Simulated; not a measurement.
FeS: experiment and calculation

**Experimental background.**

“Mackinawite formation from elemental iron and sulfur”, 2021, pmc:9041996 quotes, for a powder of FeS: lattice constant a 3.6735 ± 0.0004 Å; lattice constant c 5.0328 ± 0.0007 Å.

How close the calculation comes is told below.

Theory: DFT PBE+D3(BJ), scalar-relativistic, plane waves, PAW.

Settings: cutoff 420 eV, Γ-centred mesh 12×12×10 on the computed 4-atom cell, Gaussian smearing of 0.10 eV; no spin polarisation.

Relaxed structure, symmetry kept:

```cif
data_structure
_symmetry_space_group_name_H-M 'P4/nmm:1'
_symmetry_Int_Tables_number 129
_cell_length_a 3.5658
_cell_length_b 3.5658
_cell_length_c 4.8676
_cell_angle_alpha 90.000
_cell_angle_beta 90.000
_cell_angle_gamma 90.000
_cell_volume 61.89
loop_
_atom_site_label
_atom_site_type_symbol
_atom_site_symmetry_multiplicity
_atom_site_Wyckoff_symbol
_atom_site_fract_x
_atom_site_fract_y
_atom_site_fract_z
_atom_site_occupancy
Fe1 Fe 2 a 0.00000 0.00000 0.00000 1
S1 S 2 c 0.50000 0.00000 0.24902 1
```

```json
{"Space group": "P4/nmm (No. 129)", "Volume per atom": "15.47 Å³", "Kohn–Sham band gap": "none (metal)", "Density of states at the Fermi level": "1.76 states/eV per cell", "Löwdin character within 0.5 eV of the Fermi level": "Fe 3d 82 %, S 3p 13 %", "Bader charges (e)": "Fe (2 in the cell) 0.57, S (2 in the cell) -0.57"}
```

A ferromagnetic start lost its moments in a first run, so spin was left out; other magnetic orders weren't tried.

Measured lattice constant a of FeS: 3.6735 Å (powder; quoted in the paper above). This calculation gives 3.566 Å (-2.9 %). 2 values of this kind are on record (3.6735 to 3.674 Å); this one was drawn at random, those with a stated uncertainty first. A measured lattice constant c of FeS is 5.0328 Å (powder; quoted in the paper above); the calculated 4.868 Å misses it by -3.3 %. 2 values of this kind are on record (5.0328 to 5.033 Å); this one was drawn at random, those with a stated uncertainty first. The calculation is for 0 K without zero-point motion.

This form isn't the usual stable structure of the compound, though it has been observed.

Cost: 9 runs of about 6.5 core-minutes in all, on Intel Xeon 6975P-C (Granite Rapids) (shared hosts).